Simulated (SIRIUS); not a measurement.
Here is a SIRIUS 7.10.0 calculation.

The input sirius.json:

```json
{
  "control": {
    "processing_unit": "cpu",
    "verbosity": 2,
    "num_bands_to_print": 31,
    "print_forces": true,
    "print_stress": true
  },
  "parameters": {
    "electronic_structure_method": "pseudopotential",
    "xc_functionals": ["XC_GGA_X_PBE", "XC_GGA_C_PBE"],
    "gk_cutoff": 9.2,
    "pw_cutoff": 18.4,
    "ngridk": [5, 5, 5],
    "shiftk": [0, 0, 0],
    "smearing": "fermi_dirac",
    "smearing_width": 0.0018374661,
    "num_bands": 31,
    "num_mag_dims": 0,
    "num_dft_iter": 100,
    "energy_tol": 1e-08,
    "density_tol": 1e-06
  },
  "iterative_solver": {
    "type": "davidson",
    "min_tolerance": 1e-09,
    "tolerance_scale": [0.1, 0.25]
  },
  "mixer": {
    "type": "anderson",
    "beta": 0.7,
    "max_history": 8
  },
  "settings": {
    "tol_ne": 1e-10,
    "pseudo_grid_cutoff": 6.5
  },
  "unit_cell": {
    "lattice_vectors": [
      [1.0, 0.0, 0.0],
      [0.0, 1.0, 0.0],
      [0.0, 0.0, 1.0]
    ],
    "lattice_vectors_scale": 7.8800395106,
    "atom_coordinate_units": "lattice",
    "atom_types": ["Ti", "Al", "C"],
    "atom_files": {
      "Ti": "Ti.json",
      "C": "C.json",
      "Al": "Al.json"
    },
    "atoms": {
      "Ti": [
        [0.0, 0.5, 0.5],
        [0.5, 0.0, 0.5],
        [0.5, 0.5, 0.0]
      ],
      "Al": [
        [0.0, 0.0, 0.0]
      ],
      "C": [
        [0.5, 0.5, 0.5]
      ]
    }
  }
}
```

Potentials or basis: PseudoDojo 0.4.1 PBE standard (scalar relativistic).

Run with:

```bash
$ upf_to_json Ti.upf
$ upf_to_json C.upf
$ upf_to_json Al.upf
$ OMP_NUM_THREADS=1 sirius.scf --input=sirius.json --output=out.json --task=0
```

Question: Estimate the pressure.

Answer: 1.0 GPa.

Question: Predict the band gap on the k mesh.

Answer: None (metal or under the smearing width).

The PBE single point behind this (5 atoms in its input) took 80 s of wall time on one thread of Arm Neoverse V1. The host was shared with other jobs, which can slow a run.
